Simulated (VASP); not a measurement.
Crystal: TaSe2.

```
Ta Se
1.0
     3.50985    0.00000    0.00000
    -1.75492    3.03962    0.00000
     0.00000    0.00000    6.59960
Ta Se
1 2
Direct
  0.00000 0.00000 0.00000
  0.66667 0.33333 0.75339
  0.33333 0.66667 0.24661
```

The cell is a database's computed one.

| Quantity | Value |
| --- | --- |
| Program | VASP 6.6.1 |
| Task | relaxation of cell and atoms |
| Functional | PBE |
| Potentials or basis | VASP PAW PBE potentials, release 64 (Ta_pv, Se) |
| Cutoff | 600 eV |
| k mesh | 12 × 12 × 6 |
| Occupations | methfessel-paxton, width 0.1 eV |
| Spin | no spin polarisation |

At the start: pressure 1.4 GPa; volume 23.47 Å³/atom.

Problem. Where does the relaxation end?

Solution. Over 20 steps the energy falls by 4.6 meV/atom and the volume is 24.69 Å³/atom (+5.2 %); space group P-3m1 (No. 164, to 0.05 Å).

Step by step:
| step | energy change (eV) | largest force (eV/Å) | pressure (GPa) | volume (Å³) |
| --- | --- | --- | --- | --- |
| 1 | 0.0000 | 0.3106 | 1.43 | 70.41 |
| 2 | 0.0062 | 0.4185 | -2.56 | 72.55 |
| 3 | -0.0079 | 0.0102 | -0.35 | 71.31 |
| 4 | -0.0101 | 0.0339 | -0.08 | 71.03 |
| 5 | -0.0103 | 0.0449 | 0.05 | 70.90 |
| 6 | -0.0103 | 0.0439 | 0.04 | 70.91 |
| 7 | -0.0105 | 0.0313 | 0.10 | 70.95 |
| 8 | -0.0109 | 0.0069 | 0.29 | 71.08 |
| 9 | -0.0110 | 0.0839 | 0.66 | 71.33 |
| 10 | -0.0111 | 0.0519 | 0.49 | 71.23 |
| 11 | -0.0111 | 0.0519 | 0.50 | 71.24 |
| 12 | -0.0112 | 0.0512 | 0.49 | 71.29 |
| 13 | -0.0114 | 0.0499 | 0.46 | 71.38 |
| 14 | -0.0117 | 0.0472 | 0.42 | 71.57 |
| 15 | -0.0123 | 0.0402 | 0.33 | 71.94 |
| 16 | -0.0130 | 0.0290 | 0.11 | 72.68 |
| 17 | -0.0133 | 0.0121 | -0.22 | 74.17 |
| 18 | -0.0134 | 0.0184 | -0.12 | 73.72 |
| 19 | -0.0136 | 0.0141 | -0.09 | 73.81 |
| 20 | -0.0139 | 0.0013 | 0.00 | 74.06 |

Final structure:
```xyz
3
Lattice="3.5001 0.0000 0.0000 -1.7501 3.0312 0.0000 0.0000 0.0000 6.9808" Properties=species:S:1:pos:R:3 pbc="T T T"
Ta    0.0000    0.0000    6.9808
Se    1.7501    1.0104    5.3254
Se    0.0000    2.0208    1.6554
```

Caveat: this functional lacks dispersion, which binds the layers, so the pressure and a relaxed spacing across them are unreliable.

Timing: the PBE cell relaxation behind this (3 atoms in its input) took 9.7 min of wall time on one MPI rank of AMD EPYC 9R45 (Zen 5). The command was `mpirun -np 1 vasp_std > vasp.out`. The host was shared, so the time is rough.
